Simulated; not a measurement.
## Two states of Ca2NiN2

```xyz
10
Lattice="0.0000 0.0000 12.0578 -3.5320 3.5320 0.0000 1.7660 1.7660 -6.0289" Properties=species:S:1:pos:R:3 pbc="T T T"
Ni    0.0000    0.0000    0.0000
Ni   -1.7660    1.7660    6.0289
Ca    0.0000    0.0000    4.1818
Ca   -1.7660    1.7660   10.2107
Ca   -1.7660    1.7660    1.8471
Ca    0.0000    0.0000    7.8761
N     0.0000    0.0000    1.7280
N    -1.7660    1.7660    7.7569
N    -1.7660    1.7660    4.3009
N     0.0000    0.0000   10.3298
```

Single point with PBE, with U_eff = 3.53 eV on Ni d, V = 0.29 eV between Ni d and N p within 2.074 Å (all-electron-ortho-atomic projectors). Cutoff 420 eV, PAW datasets, 4×4×8 Γ-centred k mesh, fermi-dirac filling (width 0.0695 eV).

State A: Ni1 up, Ni2 up (collinear spin). State B: Ni1 up, Ni2 down (collinear spin).

Task: Which state is lower, and how do they differ?

Result: State B is lower by 11.5 meV an atom at zero smearing.

```tsv
state	free energy (meV/atom)	largest moment in a small sphere (μB)	net moment (μB/cell)	gap on mesh (eV)	pressure (GPa)	largest force (eV/Å)
A	11.3	1.07	3.98	0.36	4.9	0.99
B	0.0	1.05	0.00	0.86	4.7	0.97
```

Origin: a database entry at a rescaled volume. Caveats: gaps of Fe, Co and Ni magnets come out low on these datasets.

Of two timed runs behind this (inputs of 10 atoms), the shorter took 3.8 min of wall time and the longer 4.4 min, on 2 threads (processor not recorded). The program was a development build.
